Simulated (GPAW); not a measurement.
# CdTe (F-43m) in GPAW: further runs, part 2 of 2

GPAW 26.7.0. The steps go on from the part before.

## Step 5: Relaxation of cell and atoms, PBEsol+D3(BJ)+ATM

Input file run.py:

```python
from ase import Atoms
from ase.calculators.mixing import SumCalculator
from ase.filters import FrechetCellFilter
from ase.io import write
from ase.optimize import BFGS
from dftd3.ase import DFTD3
from gpaw import GPAW, PW, setup_paths

setup_paths.insert(0, '.')

atoms = Atoms(['Te', 'Cd'],
              cell=[[0.0, 3.205, 3.205],
                    [3.205, 0.0, 3.205],
                    [3.205, 3.205, 0.0]],
              scaled_positions=[[0.75, 0.75, 0.75],
                                [0.0, 0.0, 0.0]],
              pbc=True)

calc = GPAW(mode=PW(600),
            xc='PBEsol',
            kpts={'size': (7, 7, 7), 'gamma': True},
            occupations={'name': 'fermi-dirac', 'width': 0.05},
            nbands=18,
            convergence={'density': 1e-05, 'forces': 0.0001},
            maxiter=150,
            txt='gpaw.txt')
atoms.calc = SumCalculator([calc, DFTD3(damping='d3bj', params_tweaks=dict(method='pbesol', atm=True))])
opt = BFGS(FrechetCellFilter(atoms), trajectory='relax.traj', logfile='-')
done = opt.run(fmax=0.02, steps=60)
calc.write('gs.gpw')
write('result.traj', atoms)
print('Converged:', done)
print('Cell:', atoms.cell.cellpar().round(4))
print('Volume:', round(atoms.get_volume(), 4))
print(atoms.get_scaled_positions().round(5))
```

Potentials or basis: PAW data sets generated in the run's folder for this functional, pw.

Command:

```
$ gpaw-setup -f PBEsol Cd Te
$ OMP_NUM_THREADS=1 python run.py
```

gpaw.txt:

```text
__  _  _
 | _ |_)|_||  |
 |__||  | ||/\| - 26.7.0

Input parameters:
  mode=PW(ecut=600.0),
  convergence={'density': 1e-05, 'forces': 0.0001},
  kpts=MonkhorstPack(size=(7, 7, 7), gamma=True),
  maxiter=150,
  nbands=18,
  occupations=Occupations(name='fermi-dirac', width=0.05),
  xc=XC(name='PBEsol')

Diagonalizing LCAO Hamiltonian
Converting LCAO to pw mode

                      Te

       Cd

Atoms  # Å, Bohr magnetons
|   | symbol |        x |        y |        z |    initial magnetic moments |
|---|--------|----------|----------|----------|-----------------------------|
| 0 |     Te | 4.807500 | 4.807500 | 4.807500 | ( 0.0000,  0.0000,  0.0000) |
| 1 |     Cd | 0.000000 | 0.000000 | 0.000000 | ( 0.0000,  0.0000,  0.0000) |

Unit cell  # Å
| periodic |        x |        y |        z |  lengths |    angles |
|----------|----------|----------|----------|----------|-----------|
|      yes | 0.000000 | 3.205000 | 3.205000 | 4.532554 | 60.000000 |
|      yes | 3.205000 | 0.000000 | 3.205000 | 4.532554 | 60.000000 |
|      yes | 3.205000 | 3.205000 | 0.000000 | 4.532554 | 60.000000 |

Number of symmetries: 24
Symmetry operations  # r_c * U_cc + t_c -> r_c
|    | kind |            matrix            |
|----|------|------------------------------|
|  0 |  E   |  1, 0, 0,  0, 1, 0,  0, 0, 1 |
|  1 |  σ   |  1, 0, 0,  0, 0, 1,  0, 1, 0 |
|  2 |  σ   |  1, 0,-1,  0, 1,-1,  0, 0,-1 |
|  3 |  C3  |  1, 0,-1,  0, 0,-1,  0, 1,-1 |
|  4 |  C3  |  1,-1, 0,  0,-1, 1,  0,-1, 0 |
|  5 |  σ   |  1,-1, 0,  0,-1, 0,  0,-1, 1 |
|  6 |  σ   |  0, 1, 0,  1, 0, 0,  0, 0, 1 |
|  7 |  C3  |  0, 1, 0,  0, 0, 1,  1, 0, 0 |
|  8 |  C2  |  0, 1,-1,  1, 0,-1,  0, 0,-1 |
[... 208 lines left out ...]
Stress tensor  # eV/Ang^3
|         x |         y |         z |
|-----------|-----------|-----------|
| -0.007863 |  0.000000 |  0.000000 |
|  0.000000 | -0.007863 | -0.000000 |
|  0.000000 | -0.000000 | -0.007863 |

Forces  # eV/Ang
|        x |       y |       z |
|----------|---------|---------|
| -0.00000 | 0.00000 | 0.00000 |  # Te   0
| -0.00000 | 0.00000 | 0.00000 |  # Cd   1

Interpolating wave functions to new cell

                      Te

       Cd

Atoms  # Å, Bohr magnetons
|   | symbol |         x |        y |        z |    initial magnetic moments |
|---|--------|-----------|----------|----------|-----------------------------|
| 0 |     Te |  4.805799 | 4.805799 | 4.805799 | ( 0.0000,  0.0000,  0.0000) |
| 1 |     Cd | -0.000000 | 0.000000 | 0.000000 | ( 0.0000,  0.0000,  0.0000) |

Unit cell  # Å
| periodic |        x |        y |        z |  lengths |    angles |
|----------|----------|----------|----------|----------|-----------|
|      yes | 0.000000 | 3.203866 | 3.203866 | 4.530951 | 60.000000 |
|      yes | 3.203866 | 0.000000 | 3.203866 | 4.530951 | 60.000000 |
|      yes | 3.203866 | 3.203866 | 0.000000 | 4.530951 | 60.000000 |

Number of symmetries: 24
Symmetry operations  # r_c * U_cc + t_c -> r_c
|    | kind |            matrix            |
|----|------|------------------------------|
|  0 |  E   |  1, 0, 0,  0, 1, 0,  0, 0, 1 |
|  1 |  σ   |  1, 0, 0,  0, 0, 1,  0, 1, 0 |
|  2 |  σ   |  1, 0,-1,  0, 1,-1,  0, 0,-1 |
|  3 |  C3  |  1, 0,-1,  0, 0,-1,  0, 1,-1 |
|  4 |  C3  |  1,-1, 0,  0,-1, 1,  0,-1, 0 |
|  5 |  σ   |  1,-1, 0,  0,-1, 0,  0,-1, 1 |
|  6 |  σ   |  0, 1, 0,  1, 0, 0,  0, 0, 1 |
|  7 |  C3  |  0, 1, 0,  0, 0, 1,  1, 0, 0 |
|  8 |  C2  |  0, 1,-1,  1, 0,-1,  0, 0,-1 |
[... 206 lines left out ...]
Stress tensor  # eV/Ang^3
|         x |         y |         z |
|-----------|-----------|-----------|
| -0.008182 | -0.000000 |  0.000000 |
| -0.000000 | -0.008182 |  0.000000 |
|  0.000000 |  0.000000 | -0.008182 |

Forces  # eV/Ang
|       x |        y |       z |
|---------|----------|---------|
| 0.00000 | -0.00000 | 0.00000 |  # Te   0
| 0.00000 |  0.00000 | 0.00000 |  # Cd   1

Interpolating wave functions to new cell

                      Te

       Cd

Atoms  # Å, Bohr magnetons
|   | symbol |         x |        y |        z |    initial magnetic moments |
|---|--------|-----------|----------|----------|-----------------------------|
| 0 |     Te |  4.799043 | 4.799043 | 4.799043 | ( 0.0000,  0.0000,  0.0000) |
| 1 |     Cd | -0.000000 | 0.000000 | 0.000000 | ( 0.0000,  0.0000,  0.0000) |

Unit cell  # Å
| periodic |         x |         y |         z |  lengths |    angles |
|----------|-----------|-----------|-----------|----------|-----------|
|      yes | -0.000000 |  3.199362 |  3.199362 | 4.524581 | 60.000000 |
|      yes |  3.199362 | -0.000000 |  3.199362 | 4.524581 | 60.000000 |
|      yes |  3.199362 |  3.199362 | -0.000000 | 4.524581 | 60.000000 |

Number of symmetries: 24
Symmetry operations  # r_c * U_cc + t_c -> r_c
|    | kind |            matrix            |
|----|------|------------------------------|
|  0 |  E   |  1, 0, 0,  0, 1, 0,  0, 0, 1 |
|  1 |  σ   |  1, 0, 0,  0, 0, 1,  0, 1, 0 |
|  2 |  σ   |  1, 0,-1,  0, 1,-1,  0, 0,-1 |
|  3 |  C3  |  1, 0,-1,  0, 0,-1,  0, 1,-1 |
|  4 |  C3  |  1,-1, 0,  0,-1, 1,  0,-1, 0 |
|  5 |  σ   |  1,-1, 0,  0,-1, 0,  0,-1, 1 |
|  6 |  σ   |  0, 1, 0,  1, 0, 0,  0, 0, 1 |
|  7 |  C3  |  0, 1, 0,  0, 0, 1,  1, 0, 0 |
|  8 |  C2  |  0, 1,-1,  1, 0,-1,  0, 0,-1 |
[... 207 lines left out ...]
Stress tensor  # eV/Ang^3
|         x |         y |         z |
|-----------|-----------|-----------|
| -0.009464 | -0.000000 |  0.000000 |
| -0.000000 | -0.009464 |  0.000000 |
|  0.000000 |  0.000000 | -0.009464 |

Forces  # eV/Ang
|        x |       y |       z |
|----------|---------|---------|
| -0.00000 | 0.00000 | 0.00000 |  # Te   0
|  0.00000 | 0.00000 | 0.00000 |  # Cd   1

# Writing to gs.gpw (mode='')
```

stdout:

```text
Step          Energy          fmax
BFGS:    0       -6.412446        0.049544
BFGS:    1       -6.412536        0.039586
BFGS:    2       -6.412672        0.000325
Converged: True
Cell: [ 4.5246  4.5246  4.5246 60.     60.     60.    ]
Volume: 65.4968
[[0.75 0.75 0.75]
 [0.   0.   0.  ]]
```

What came out:

* Free energy: -6.4127 eV
* Relaxed volume: 32.75 Å³/atom
* Relaxed cell: a = 4.525 Å, b = 4.525 Å, c = 4.525 Å, α = 60.00°, β = 60.00°, γ = 60.00°
* Space group after relaxing (to 0.05 Å): F-43m (No. 216)
* Energy gained by relaxing: 0.1 meV/atom
* Ionic steps: 3
* Pressure after relaxing: 0.0 GPa
* Band gap on the k mesh: 0.77 eV, direct
* Dispersion energy per atom: -0.330 eV

Step by step:
```
step  energy change (eV)  largest force (eV/Å)  pressure (GPa)  volume (Å³)
   1              0.0000                0.0000           -0.24        65.84
   2             -0.0001                0.0000           -0.19        65.77
   3             -0.0002                0.0000            0.00        65.50
```

Final structure:
```
Te Cd
1.0
     0.00000    3.19936    3.19936
     3.19936    0.00000    3.19936
     3.19936    3.19936    0.00000
Te Cd
1 1
Direct
  0.75000 0.75000 0.75000
  0.00000 0.00000 0.00000
```

Levels at points of the mesh, in eV from the valence-band top:
```
           k point  band 7  band 8  band 9  band 10  band 11  band 12
(0.00, 0.00, 0.00)    0.00    0.00    0.00     0.77     4.52     4.52
```

Caveat: the real-space grid changes only in steps as the cell moves; spin-orbit coupling is left out, which moves the levels of the heavy elements.

## Step 6: Relaxation of cell and atoms, PBEsol+D4

run.py, as its differences from that of step 5:

```diff
@@ -5,3 +5,3 @@
 from ase.optimize import BFGS
-from dftd3.ase import DFTD3
+from dftd4.ase import DFTD4
 from gpaw import GPAW, PW, setup_paths
@@ -26,3 +26,3 @@
             txt='gpaw.txt')
-atoms.calc = SumCalculator([calc, DFTD3(damping='d3bj', params_tweaks=dict(method='pbesol', atm=True))])
+atoms.calc = SumCalculator([calc, DFTD4(method='pbesol')])
 opt = BFGS(FrechetCellFilter(atoms), trajectory='relax.traj', logfile='-')
```

Potentials or basis: PAW data sets generated in the run's folder for this functional, pw.

Command:

```
$ gpaw-setup -f PBEsol Cd Te
$ OMP_NUM_THREADS=1 python run.py
```

The run converged. Its results:

| Quantity | Value |
| --- | --- |
| Free energy | -6.1983 eV |
| Relaxed volume | 33.09 Å³/atom |
| Relaxed cell | a = 4.540 Å, b = 4.540 Å, c = 4.540 Å, α = 60.00°, β = 60.00°, γ = 60.00° |
| Space group after relaxing (to 0.05 Å) | F-43m (No. 216) |
| Energy gained by relaxing | 0.1 meV/atom |
| Ionic steps | 3 |
| Pressure after relaxing | 0.0 GPa |
| Band gap on the k mesh | 0.74 eV, direct |
| Dispersion energy per atom | -0.220 eV |

The path:
| step | energy change (eV) | largest force (eV/Å) | pressure (GPa) | volume (Å³) |
| --- | --- | --- | --- | --- |
| 1 | 0.0000 | 0.0000 | 0.24 | 65.84 |
| 2 | -0.0001 | 0.0000 | 0.19 | 65.91 |
| 3 | -0.0003 | 0.0000 | 0.00 | 66.18 |

Final structure:
```cif
data_structure
_symmetry_space_group_name_H-M 'P 1'
_symmetry_Int_Tables_number 1
_cell_length_a 4.5403
_cell_length_b 4.5403
_cell_length_c 4.5403
_cell_angle_alpha 60.000
_cell_angle_beta 60.000
_cell_angle_gamma 60.000
_cell_volume 66.18
loop_
_atom_site_label
_atom_site_type_symbol
_atom_site_fract_x
_atom_site_fract_y
_atom_site_fract_z
_atom_site_occupancy
Te1 Te 0.75000 0.75000 0.75000 1
Cd1 Cd 0.00000 0.00000 0.00000 1
```

Levels at points of the mesh, in eV from the valence-band top:
```tsv
k point	band 7	band 8	band 9	band 10	band 11	band 12
(0.00, 0.00, 0.00)	0.00	0.00	0.00	0.74	4.52	4.52
```

Caveat: the real-space grid changes only in steps as the cell moves; spin-orbit coupling is left out, which moves the levels of the heavy elements. Zero-point motion and thermal expansion aren't in these numbers.

## Step 7: Overview

| level | gap on the mesh (eV) | pressure (GPa) | relaxed volume (Å³/atom) |
| --- | --- | --- | --- |
| PBEsol | 0.68 | 0.0 | 33.83 |
| PBEsol+D3 | 0.77 | 0.0 | 32.81 |
| PBEsol+D3(BJ) | 0.78 | 0.0 | 32.62 |
| PBEsol+D3(BJ)+ATM | 0.77 | 0.0 | 32.75 |
| PBEsol+D4 | 0.74 | 0.0 | 33.09 |

Alike in all rows: task relaxation of cell and atoms; potentials or basis PAW data sets generated in the run's folder for this functional, pw; no spin polarisation; cell relaxed; k mesh 7 × 7 × 7; cutoff (eV) 600; smearing fermi-dirac 0.05 eV.

Caveats: the real-space grid changes only in steps as the cell moves; spin-orbit coupling is left out, which moves the levels of the heavy elements.

Total energies depend on the potentials used, so only differences within one code and one set of settings carry meaning.
